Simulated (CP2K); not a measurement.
## HgS: equation of state with PBEsol

HgS:

```
Hg S
1.0
     4.13778    0.00000    0.00000
     2.06889    3.58342    0.00000
     2.06889    1.19447    3.37848
Hg S
1 1
Direct
  0.00000 0.00000 0.00000
  0.75000 0.75000 0.75000
```

Measurements of this composition are mostly on another form, of space group No. 152.

- Program: CP2K 2026.2
- Task: equation of state
- Functional: PBEsol
- Potentials or basis: POTENTIAL_UZH Hg GTH-PBE-q12, S GTH-PBE-q6; TZVP-MOLOPT-PBE-GTH basis
- Density cutoff: 6123 eV
- k mesh: 8 × 8 × 8
- Occupations: fermi-dirac, width 0.05 eV
- Spin: no spin polarisation
- SCF solver: diagonalisation with k points
- Quickstep method: GPW
- EPS_DEFAULT: 1.0E-9
- EPS_SCF: 1.0E-6
- MAX_SCF: 100
- SCF_GUESS: ATOMIC
- k points reduced by the point group: yes
- Mesh centred on Gamma: yes
- CHOLESKY: OFF
- EPS_EIGVAL: 1.0E-7
- MIXING METHOD: BROYDEN_MIXING
- MIXING ALPHA: 0.4
- NBUFFER: 8
- NGRIDS: 4
- Basis sets: Hg TZVP-MOLOPT-PBE-GTH-q12, S TZVP-MOLOPT-PBE-GTH-q6
- Potentials: Hg GTH-PBE-q12 of POTENTIAL_UZH, S GTH-PBE-q6 of POTENTIAL_UZH
- ADDED_MOS: [10]
- REL_CUTOFF (Ry): 60 Ry
- MIXING BETA (1/bohr): 1.5 1/bohr
- CUTOFF of the grids: 450 Ry

```
Equilibrium volume                      : 25.83 Å³/atom
Bulk modulus                            : 60 GPa
Pressure derivative of the bulk modulus : 4.9
```

Energy against volume, from the lowest point:
| volume (Å³/atom) | energy (meV/atom) |
| --- | --- |
| 23.544 | 44.84 |
| 24.045 | 26.07 |
| 24.546 | 12.76 |
| 25.047 | 4.33 |
| 25.548 | 0.24 |
| 26.049 | 0.00 |
| 26.550 | 3.22 |

All runs of the series together: 120 s on 2 threads of Arm Neoverse V1, with other jobs on the host.

Caveat: the potentials were made for another functional, which shifts forces and pressure; the basis of atomic orbitals isn't converged, which shifts pressures, moduli and gaps. Spin-orbit coupling is left out, which matters for the levels of Hg.
